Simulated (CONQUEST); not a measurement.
Runs of CONQUEST 1.3 on KF (Carobbiite). Symmetry: Fm-3m, No. 225, cubic system. Conventional cell: a = 5.344 Å, b = 5.344 Å, c = 5.344 Å, α = 90.00°, β = 90.00°, γ = 90.00°. K (site symmetry m-3m) is surrounded by 6 F at 2.67 Å. Around F (site symmetry m-3m) lie 6 K at 2.67 Å. 

| level | potentials or basis | cell | k mesh | smearing | gap on the mesh (eV) | pressure (GPa) |
| --- | --- | --- | --- | --- | --- | --- |
| WC | PseudoDojo NC PBEsol, SZP, grid cutoff 100 Ha | as given | 5 × 5 × 4 | fermi-dirac 0.05 eV | (a) | -1.5 |
| PBEint | PseudoDojo NC PBEsol, DZP, grid cutoff 120 Ha | edges of the box strained at random at fixed volume | 5 × 5 × 3 | fermi-dirac 0.1 eV | 6.16 | 0.3 |
| PBE | PseudoDojo NC PBE, DZP, grid cutoff 150 Ha | atoms moved at random, drawn with an rms of 0.05 Å | 7 × 7 × 5 | fermi-dirac 0.05 eV | 6.13 | 0.8 |
| PBE | PseudoDojo NC PBE, DZP, grid cutoff 150 Ha | as given | 7 × 7 × 5 | fermi-dirac 0.05 eV | 6.13 | 0.8 |

Alike in all rows: task single point; no spin polarisation.

Problem. Estimate the missing entries.

Solution. (a) 5.98.

Caveats: an odd mesh through Γ misses points on the zone boundary, where band edges often lie; the basis of atomic orbitals isn't converged, which shifts pressures, moduli and gaps; the potentials were made for another functional, which shifts forces and pressure (some runs); the run breaks the cell's symmetry a little (some runs); the box holds several primitive cells, so bands are folded and the points are those of the box's own zone (some runs); the atomic basis is small (some runs).

Wall-clock times: WC single point, 2 min; PBEint single point, 2.2 min; PBE single point (2 runs), 4 to 4.8 min each. They ran on one thread of Intel Xeon Platinum 8259CL (Skylake/Cascade Lake). Launch command: `Conquest`. The times give a sense of scale, and aren't a controlled comparison. The hosts were shared, so the times are rough.
